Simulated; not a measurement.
A plane-wave DFT run (scalar-relativistic PAW potentials unless the input names others): input and command.

```yaml
crystal:
  lattice:
    - [-1.4450917219, 1.4450917219, 1.3600072129]
    - [1.4450917219, -1.4450917219, 1.3600072129]
    - [2.8901834438, 2.8901834438, 0.0]
  atoms:
    - { symbol: Cu, position: [-0.0489316194, 0.0489316194, 0.0] }
    - { symbol: Cu, position: [0.5489316194, 0.4510683806, 0.5] }
basis:
  ecutwfc: 420
kpoints:
  mp_grid: { grid: [26, 26, 14] }
hamiltonian:
  xc: pbesol
scf:
  occupations: { method: gaussian, width: 0.15 }
  max_iter: 80
output:
  forces: true
  eigenvalues: true
  stress: true
magnetization:
  spin_polarized: 2.5
```

```bash
dft run input.yaml --threads 2 --pin off --max-ram 5120MiB --backend cpu --events-out ev --progress --plain --runs-dir out
```

**Question.** What is wrong with this input?

**Answer.** The program refuses it, because of a value of the wrong type (magnetization.spin_polarized: not typed → 2.5). Without that key it is accepted.

Abridged log:
```
Error: YAML parse error: error: line 23 column 19: invalid boolean (strict mode expects true/false)
  --> <input>:23:19
   |
21 |   stress: true
22 | magnetization:
23 |   spin_polarized: 2.5
   |                   ^ invalid boolean (strict mode expects true/false)
```